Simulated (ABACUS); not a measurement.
# GaP (F-43m) in ABACUS: settings compared, part 3 of 3

ABACUS 3.10.1.

### 5 Equation of state, BLYP, 19.03 Å³/atom (volume scaled by 0.94)

Input file INPUT:

```
INPUT_PARAMETERS
suffix              GaP
calculation         scf
basis_type          pw
pseudo_dir          ./
symmetry            1
dft_functional      GGA_X_B88+GGA_C_LYP
ecutwfc             81
pseudo_rcut         10
nspin               1
nbands              13
ks_solver           dav
smearing_method     fd
smearing_sigma      0.00367493
scf_thr             1e-08
scf_nmax            100
mixing_type         broyden
mixing_beta         0.7
cal_force           1
cal_stress          1
kpar                4
```

Input file STRU:

```
ATOMIC_SPECIES
Ga 69.7230 Ga.upf
P 30.9738 P.upf

LATTICE_CONSTANT
1.8897261246

LATTICE_VECTORS
0.0000000000 2.6696170428 2.6696170428
2.6696170428 0.0000000000 2.6696170428
2.6696170428 2.6696170428 0.0000000000

ATOMIC_POSITIONS
Cartesian

Ga
0.0
1
0.0000000000 0.0000000000 0.0000000000 1 1 1

P
0.0
1
4.0044255642 4.0044255642 4.0044255642 1 1 1
```

Input file KPT:

```
K_POINTS
0
Gamma
6 6 6 0 0 0
```

Potentials or basis: PseudoDojo NC SR 0.5 PBE standard, plane waves.

Started as:

```bash
$ OMP_NUM_THREADS=1 mpirun -np 4 abacus > log
```

running log:

```text
ABACUS v3.10.1

               Atomic-orbital Based Ab-initio Computation at UStc

 ------------------------------------------------------------------------------------

 READING GENERAL INFORMATION
                           global_out_dir = OUT.GaP/
                           global_in_card = INPUT
                               pseudo_dir = ./
[... 8 lines left out ...]

 READING ATOM TYPE 1
                               atom label = Ga
                      L=0, number of zeta = 1
                      L=1, number of zeta = 1
                      L=2, number of zeta = 1
             number of atom for this type = 1

 READING ATOM TYPE 2
                               atom label = P
                      L=0, number of zeta = 1
                      L=1, number of zeta = 1
                      L=2, number of zeta = 1
             number of atom for this type = 1

                        TOTAL ATOM NUMBER = 2
CARTESIAN COORDINATES ( UNIT =       1.889726124600 Bohr ).
    atom                   x                   y                   z     mag                  vx                  vy                  vz
tauc_Ga1            0.0000000000        0.0000000000        0.0000000000  0.0000        0.0000000000        0.0000000000        0.0000000000
tauc_P1            4.0044255642        4.0044255642        4.0044255642  0.0000        0.0000000000        0.0000000000        0.0000000000

                          Volume (Bohr^3) = 256.787
                             Volume (A^3) = 38.0519

 Lattice vectors: (Cartesian coordinate: in unit of a_0)
                   +0            +2.66962            +2.66962
             +2.66962                  +0            +2.66962
             +2.66962            +2.66962                  +0
 Reciprocal vectors: (Cartesian coordinate: in unit of 2 pi/a_0)
            -0.187293           +0.187293           +0.187293
            +0.187293           -0.187293           +0.187293
            +0.187293           +0.187293           -0.187293
 The esolver type has been set to : ksdft_pw

                PAO radial cut off (Bohr) = 10

 Read in pseudopotential file is Ga.upf
                     pseudopotential type = NC
          exchange-correlation functional = PBE
                 nonlocal core correction = 1
                        valence electrons = 13
                                     lmax = 2
                           number of zeta = 3
                     number of projectors = 6
                           L of projector = 0
                           L of projector = 0
                           L of projector = 1
                           L of projector = 1
                           L of projector = 2
                           L of projector = 2
 XC functional updated to : GGA_X_B88+GGA_C_LYP
          exchange-correlation functional = GGA_X_B88+GGA_C_LYP
                PAO radial cut off (Bohr) = 10

 Read in pseudopotential file is P.upf
                     pseudopotential type = NC
          exchange-correlation functional = PBE
                 nonlocal core correction = 1
                        valence electrons = 5
                                     lmax = 2
                           number of zeta = 2
                     number of projectors = 6
                           L of projector = 0
                           L of projector = 0
                           L of projector = 1
                           L of projector = 1
                           L of projector = 2
                           L of projector = 2
 XC functional updated to : GGA_X_B88+GGA_C_LYP
          exchange-correlation functional = GGA_X_B88+GGA_C_LYP
     initial pseudo atomic orbital number = 13

 SETUP THE ELECTRONS NUMBER
            electron number of element Ga = 13
      total electron number of element Ga = 13
             electron number of element P = 5
       total electron number of element P = 5
[... 128 lines left out ...]

[... K-POINTS DIRECT COORDINATES: 4 rows ...]

 SETUP PLANE WAVES FOR WAVE FUNCTIONS
     energy cutoff for wavefunc (unit:Ry) = 81
              fft grid for wave functions = [ 45, 45, 45 ]
                    number of plane waves = 3719
                         number of sticks = 313

 PARALLEL PW FOR WAVE FUNCTIONS
     PROC   COLUMNS(POT)             PW
        1            313           3719
 --------------- sum -------------------
        1            313           3719

 SETUP NONLOCAL PSEUDOPOTENTIALS IN PLANE WAVE BASIS
 Ga non-local projectors:
 projector 1 L=0
 projector 2 L=0
 projector 3 L=1
 projector 4 L=1
 projector 5 L=2
 projector 6 L=2
 P non-local projectors:
 projector 1 L=0
 projector 2 L=0
 projector 3 L=1
 projector 4 L=1
 projector 5 L=2
 projector 6 L=2
      TOTAL NUMBER OF NONLOCAL PROJECTORS = 36

 Init Non-Local PseudoPotential table :
 Init Non-Local-Pseudopotential done.

                                     npwx = 3178

 Make real space PAO into reciprocal space.
       max mesh points in Pseudopotential = 1001
     dq(describe PAO in reciprocal space) = 0.01
                                    max q = 1084

 number of pseudo atomic orbitals for Ga is 3
WARNING: norm of atomic wavefunction # 2 of atomic type Ga is 0.999997, renormalized
WARNING: norm of atomic wavefunction # 3 of atomic type Ga is 0.998668, renormalized

 number of pseudo atomic orbitals for P is 2
WARNING: norm of atomic wavefunction # 2 of atomic type P is 0.999977, renormalized

 -------------------------------------------
 SELF-CONSISTENT
 -------------------------------------------
                                 init_chg = atomic

 PW ALGORITHM --------------- ION=   1  ELEC=   1--------------------------------
 Notice: Threshold on eigenvalues was too large.
 hsover_error=0.18 > DRHO=0.0889307
 Origin diag ethr = 0.01
 New diag ethr = 0.00049406

 Density error is 0.0890283664165
                          Error Threshold = 0.000494059529629
----------------------------------------------------------
     Energy           Rydberg                 eV
----------------------------------------------------------
 E_KohnSham     -166.4591852049      -2264.7934032233
 E_Harris       -167.4023255346      -2277.6254857211
 E_Fermi        0.6848539675         9.3179162563
----------------------------------------------------------
[... 63 lines left out ...]
 Density error is 2.44884169534e-09
                          Error Threshold = 7.43297551329e-11
----------------------------------------------------------
     Energy           Rydberg                 eV
----------------------------------------------------------
 E_KohnSham     -166.4767438946      -2265.0323014538
 E_KS(sigma->0) -166.4767438946      -2265.0323014526
 E_Harris       -166.4769130693      -2265.0346031932
 E_band         -2.1508848538        -29.2642897539
 E_one_elec     -73.4904634230       -999.8890512137
 E_Hartree      51.2021507425        696.6409999535
 E_xc           -45.7002809341       -621.7842209047
 E_Ewald        -98.4881502799       -1340.0000292866
 E_entropy(-TS) -0.0000000002        -0.0000000024
 E_descf        0.0000000000         0.0000000000
 E_exx          0.0000000000         0.0000000000
 E_Fermi        0.7148494614         9.7260258873
----------------------------------------------------------

 charge density convergence is achieved
 final etot is -2265.0323015 eV
 EFERMI = 9.7260258873 eV

 STATE ENERGY(eV) AND OCCUPATIONS    NSPIN == 1
 1/4 kpoint (Cartesian) = 0.0000 0.0000 0.0000 (3143 pws)
       1       -5.82856     0.00925926
       2       -5.82856     0.00925926
       3       -5.82856     0.00925926
       4       -5.70823     0.00925926
       5       -5.70823     0.00925926
       6       -4.08044     0.00925926
       7        8.88351     0.00925926
       8        8.88351     0.00925926
       9        8.88351     0.00925926
      10        11.1347    5.38657e-15
      11        12.7809    2.70454e-29
      12        12.7809    2.70454e-29
      13        12.7809    2.70454e-29
[... 32 lines left out ...]
       1       -5.93315      0.0370370
       2       -5.79848      0.0370370
       3       -5.79848      0.0370370
       4       -5.69909      0.0370370
       5       -5.69909      0.0370370
       6       -1.82498      0.0370370
       7        1.90887      0.0370370
       8        7.67524      0.0370370
       9        7.67524      0.0370370
      10        10.7389    5.90501e-11
      11        13.6675    2.15335e-36
      12        13.6675    2.15335e-36
      13        17.5422    4.76170e-70

------------------------------------------------------------------------------------------
 TOTAL-FORCE (eV/Angstrom)
------------------------------------------------------------------------------------------
                       Ga1         0.0000000000         0.0000000000         0.0000000000
                        P1         0.0000000000         0.0000000000         0.0000000000
------------------------------------------------------------------------------------------

----------------------------------------------------------------
 TOTAL-STRESS (KBAR)
----------------------------------------------------------------
       126.2710299135        -0.0000000000         0.0000000000
        -0.0000000000       126.2710299135         0.0000000000
        -0.0000000000         0.0000000000       126.2710299135
----------------------------------------------------------------
 TOTAL-PRESSURE: 126.271030 KBAR

 --------------------------------------------
 !FINAL_ETOT_IS -2265.0323014538485040 eV
 --------------------------------------------
```

Results:

```
Free energy            : -2265.0323 eV
Pressure               : 12.6 GPa
Band gap on the k mesh : 1.71 eV, indirect (least direct gap 2.25 eV)
```

Caveat: the potentials were made for another functional, which shifts forces and pressure.

### 6 Equation of state, BLYP, 19.84 Å³/atom (volume scaled by 0.98)

INPUT is that of step 5.

Input file STRU:

```
ATOMIC_SPECIES
Ga 69.7230 Ga.upf
P 30.9738 P.upf

LATTICE_CONSTANT
1.8897261246

LATTICE_VECTORS
0.0000000000 2.7069591804 2.7069591804
2.7069591804 0.0000000000 2.7069591804
2.7069591804 2.7069591804 0.0000000000

ATOMIC_POSITIONS
Cartesian

Ga
0.0
1
0.0000000000 0.0000000000 0.0000000000 1 1 1

P
0.0
1
4.0604387706 4.0604387706 4.0604387706 1 1 1
```

KPT is that of step 5.

Potentials or basis: PseudoDojo NC SR 0.5 PBE standard, plane waves.

Started as:

```bash
$ OMP_NUM_THREADS=1 mpirun -np 4 abacus > log
```

Hardware: 4 MPI ranks of Intel Xeon Platinum 8488C (Sapphire Rapids), shared host.

It converged, with:

```
Free energy            : -2265.1365 eV
Pressure               : 8.1 GPa
Band gap on the k mesh : 1.72 eV, indirect (least direct gap 1.89 eV)
```

Caveat: the potentials were made for another functional, which shifts forces and pressure.

### 7 Equation of state, BLYP, 20.65 Å³/atom (volume scaled by 1.02)

INPUT is that of step 6.

Input file STRU:

```
ATOMIC_SPECIES
Ga 69.7230 Ga.upf
P 30.9738 P.upf

LATTICE_CONSTANT
1.8897261246

LATTICE_VECTORS
0.0000000000 2.7432985392 2.7432985392
2.7432985392 0.0000000000 2.7432985392
2.7432985392 2.7432985392 0.0000000000

ATOMIC_POSITIONS
Cartesian

Ga
0.0
1
0.0000000000 0.0000000000 0.0000000000 1 1 1

P
0.0
1
4.1149478088 4.1149478088 4.1149478088 1 1 1
```

KPT is that of step 6.

Started as:

```bash
$ OMP_NUM_THREADS=1 mpirun -np 4 abacus > log
```

Results (log left out):

| Property | Result |
| --- | --- |
| Free energy | -2265.1990 eV |
| Pressure | 4.4 GPa |
| Band gap on the k mesh | 1.54 eV, direct |

Caveat: the potentials were made for another functional, which shifts forces and pressure.

### 8 Equation of state, BLYP, 21.45 Å³/atom (volume scaled by 1.06)

INPUT is that of step 7.

Input file STRU:

```
ATOMIC_SPECIES
Ga 69.7230 Ga.upf
P 30.9738 P.upf

LATTICE_CONSTANT
1.8897261246

LATTICE_VECTORS
0.0000000000 2.7786998443 2.7786998443
2.7786998443 0.0000000000 2.7786998443
2.7786998443 2.7786998443 0.0000000000

ATOMIC_POSITIONS
Cartesian

Ga
0.0
1
0.0000000000 0.0000000000 0.0000000000 1 1 1

P
0.0
1
4.1680497664 4.1680497664 4.1680497664 1 1 1
```

KPT is that of step 7.

Started as:

```bash
$ OMP_NUM_THREADS=1 mpirun -np 4 abacus > log
```

Results (log left out):

```yaml
Free_energy: -2265.2278 eV
Pressure: 1.4 GPa
Band_gap_on_the_k_mesh: 1.22 eV, direct
```

Caveat: the potentials were made for another functional, which shifts forces and pressure.

### 9 Equation of state, BLYP

Potentials or basis: PseudoDojo NC SR 0.5 PBE standard, plane waves.

This step only gathers the single runs of the series.

What came out:

- Equilibrium volume: 21.90 Å³/atom (rough: see the caveat)
- Bulk modulus: 65 GPa (rough)

Energy against volume, from the lowest point:
```
volume (Å³/atom)  energy (meV/atom)
          19.026              97.76
          19.836              45.66
          20.645              14.39
          21.455               0.00
```

Caveat: the minimum lies near or beyond the end of the volumes run; the potentials were made for another functional, which shifts forces and pressure.

### 10 Comparison with measurements

Step 2. A measured gap of GaP is 2.34 eV (indirect; 10 K; quoted in “Stacking defects in GaP nanowires: Electronic structure and optical properties”, 2018, arxiv:1810.01194); the calculated 1.67 eV misses it by -0.67 eV. Spin-orbit coupling on Ga is left out. The value is that of rPW86PBE, without temperature or zero-point motion.

Step 3. Measured gap of GaP: 2.34 eV (indirect; 10 K; quoted in “Stacking defects in GaP nanowires: Electronic structure and optical properties”, 2018, arxiv:1810.01194). This calculation gives 1.92 eV (-0.42 eV). Spin-orbit coupling on Ga is left out. The value is that of OLYP, without temperature or zero-point motion.

Step 4. Measured gap of GaP: 2.34 eV (indirect; 10 K; quoted in “Stacking defects in GaP nanowires: Electronic structure and optical properties”, 2018, arxiv:1810.01194). This calculation gives 1.66 eV (-0.68 eV). Spin-orbit coupling on Ga is left out. The value is that of BLYP, without temperature or zero-point motion. Semilocal functionals fall short of measured gaps as a rule.
